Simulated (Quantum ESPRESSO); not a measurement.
Crystal: Ti3AlN.

```
Ti Al N
1.0
     4.11701    0.00000    0.00000
     0.00000    4.11701    0.00000
     0.00000    0.00000    4.11701
Ti Al N
3 1 1
Cartesian
  0.0000 2.0585 2.0585
  2.0585 2.0585 0.0000
  2.0585 0.0000 2.0585
  0.0000 0.0000 0.0000
  2.0585 2.0585 2.0585
```

The cell comes from a database or a generator and needn't be the stable form of this composition.

* Program: Quantum ESPRESSO 7.5
* Task: single point
* Functional: PBE
* Potentials or basis: SSSP 1.3 efficiency PBE
* Cutoff: 816 eV
* Density cutoff: 6531 eV
* k mesh: 7 × 7 × 7
* Occupations: fermi-dirac, width 0.05 eV
* Spin: no spin polarisation

On this cell: pressure 1.0 GPa; largest force zero by symmetry; band gap on the k mesh none (metal or under the smearing width).

The same run follows on a disturbed copy (atoms moved at random, drawn with an rms of 0.05 Å):

```
CELL_PARAMETERS angstrom
4.11701 0.00000 0.00000
0.00000 4.11701 0.00000
0.00000 0.00000 4.11701
ATOMIC_POSITIONS crystal
Ti 0.00252 0.49897 0.48174
Ti 0.49199 0.50272 0.99515
Ti 0.49491 0.99391 0.49701
Al 0.99197 0.99933 0.00510
N 0.50733 0.50734 0.50351
```

Question: What changes?

Answer: The energy (extrapolated to zero smearing) moves by +11.5 meV/atom; pressure 1.4 GPa; largest force 1.133 eV/Å; band gap on the k mesh none (metal or under the smearing width).

Forces in eV/Å, atoms in the order of the input:
```
Ti   0.011 -0.067  0.437
Ti   0.089 -0.250  0.407
Ti  -0.059  1.088 -0.313
Al   0.218  0.091 -0.227
N   -0.260 -0.862 -0.304
```

Stress tensor (GPa, compression positive):
```
 1.30 -0.19 -0.27
-0.19  1.48 -0.06
-0.27 -0.06  1.43
```

Run times: of two timed runs behind this (PBE single point; inputs of 5 atoms), the shorter took 66 s of wall time and the longer 8.5 min, on one thread of Arm Neoverse V1. Launch command: `OMP_NUM_THREADS=1 pw.x -in pw.in > pw.out`. The hosts were shared, so the times are rough.
